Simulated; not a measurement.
The system is TiSe2.

```
Se Ti
1.0
     3.53600    0.00000    0.00000
    -1.76800    3.06227    0.00000
     0.00000    0.00000    6.00400
Se Ti
2 1
Cartesian
  1.7680 1.0208 4.4718
  0.0000 2.0415 1.5322
  0.0000 0.0000 0.0000
```

Base run:

```yaml
Program: an electronic-structure code
Functional: SVWN5
Potentials_or_basis: built-in PAW
Cutoff: "420 eV (not typed: the program's choice for these potentials)"
k_mesh: 9 × 9 × 5
Occupations: fermi-dirac, width 0.05 eV
Spin: no spin polarisation
```

Its results: band gap on the k mesh none (metal or under the smearing width); pressure -4.8 GPa; largest force 0.288 eV/Å.

Q: After a change of settings the same cell gave: band gap on the k mesh none (metal or under the smearing width); pressure 1.5 GPa; largest force 0.074 eV/Å. Which change was it?
A. functional from SVWN5 to PBEsol; hubbard terms from none to Ti d U = 8 eV; hubbard projectors from none to ortho-atomic (the default)
B. functional from SVWN5 to BLYP
C. functional from SVWN5 to LDA; potentials or basis from built-in PAW to JTH PAW LDA; cutoff from 420 eV (not typed: the program's choice for these potentials) to 1230 eV; valence electrons from 44 to 24
D. functional from SVWN5 to PBE; cutoff from 420 eV (not typed: the program's choice for these potentials) to 350 eV

A: D.

PBE binds less tightly than SVWN5, so the same cell stands under more pressure.

Caveats: the PAW data sets come from PBE, with cores solved anew for the run's functional, which leaves a small shift of forces and pressure (some runs); this functional lacks dispersion, which binds the layers, so the pressure and a relaxed spacing across them are unreliable (some runs); the cutoff lies under the one recommended for these potentials (some runs).

Wall-clock times with 3 atoms in the input: PBE single point, 0.74 s; BLYP band structure, 1.9 s; SVWN5 band structure, 2.3 s; PBEsol+U band structure, 3 s; LDA band structure, 5.4 s. They ran on 2 threads of AMD EPYC 9B45 (Zen 5). Launch command: `dft run input.yaml --threads 2 --pin off --max-ram 5120MiB --backend cpu --events-out ev --progress --plain --runs-dir out`. The times give a sense of scale, and aren't a controlled comparison. The hosts were shared, and the program was a development build.
